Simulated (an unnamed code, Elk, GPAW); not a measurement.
The band gap of SnTe

```
CELL_PARAMETERS angstrom
0.00000 3.61115 3.61115
3.61115 0.00000 3.61115
3.61115 3.61115 0.00000
ATOMIC_POSITIONS crystal
Te 0.25000 0.25000 0.25000
Sn 0.00000 0.00000 0.00000
```

Measurements of this composition are mostly on another form, of space group No. 225.

```tsv
rung	level	program and potentials	cutoff (eV)	k mesh	smearing	task	core time	chip	band gap (eV)	notes
GGA	PBEsol	Elk, all-electron APW+lo	-	7 × 7 × 7	fermi-dirac 0.05	band structure	-	Arm Neoverse V2	0.04	from the band path
LDA	LDA	Elk, all-electron APW+lo	-	7 × 7 × 7	fermi-dirac 0.05	band structure	-	Arm Neoverse V2	no gap	from the band path
hybrid	HSE06	unnamed code, PAW datasets made for the crystal	270	4 × 4 × 4	fermi-dirac 0.05	single point	73 s	Intel Xeon Platinum 8375C Ice Lake	0.38	15 valence electrons an atom on average; mesh may miss the edge
LDA	LDA	GPAW, the program's PAW data sets (release 1.2.1) made for this functional	600	7 × 7 × 7	fermi-dirac 0.05	band structure	-	Arm Neoverse V2	no gap	10 valence electrons an atom on average; from the band path
GGA	PBEsol	GPAW, PAW data sets generated for this functional	600	7 × 7 × 7	fermi-dirac 0.05	band structure	-	Arm Neoverse V2	0.03	10 valence electrons an atom on average; from the band path
hybrid	HSE06	unnamed code, PAW datasets made for the crystal	270	6 × 6 × 6	fermi-dirac 0.05	single point	10 min	AMD EPYC 7R43 Zen 3	0.59	15 valence electrons an atom on average; mesh may miss the edge
```

Times are single runs on shared hosts and different chips, so they are rough; meshes, cutoffs and the tasks' sizes weigh on the time. All rows: no spin polarisation. Gaps are the least found on the k mesh or the band path, and a mesh can miss the band edges. Smearing widths are in eV. Meshes differ between rows, which moves values too. All levels ran on this one cell, unrelaxed unless noted. Meshes are those of the run's cell of 2 atoms unless a note names another. Runs on faulty files, with rough fits or with known faults for this quantity aren't shown. PBE isn't shown for this crystal. No row holds spin-orbit coupling.

By rung: LDA no gap; GGA 0.03 to 0.04; hybrid 0.38 to 0.59 (eV).

In this zincblende form, SnTe sits close to gap closure with semilocal functionals: LDA gives no gap and PBEsol only 0.03 to 0.04 eV. Elk and GPAW agree on this, so the near-closure is unlikely to come from the PAW data. Sn(II) brings an electron pair beyond the octet of a tetrahedral semiconductor. That pair probably fills a band of antibonding Sn s–Te p character, leaving a small separation from the empty, mainly Sn p states. HSE06 widens this separation because screened exact exchange pushes filled and empty states apart.

The hybrid gap itself isn't settled. The denser mesh gives the larger value, 0.59 against 0.38 eV, which suggests that the coarser mesh samples a point nearer the band edges, so the higher figure shouldn't be taken as the converged one. The results support a small hybrid gap for this polymorph, but they don't carry over to the familiar rock-salt phase, whose octahedral coordination and inverted band edges at L make for a different electronic structure.
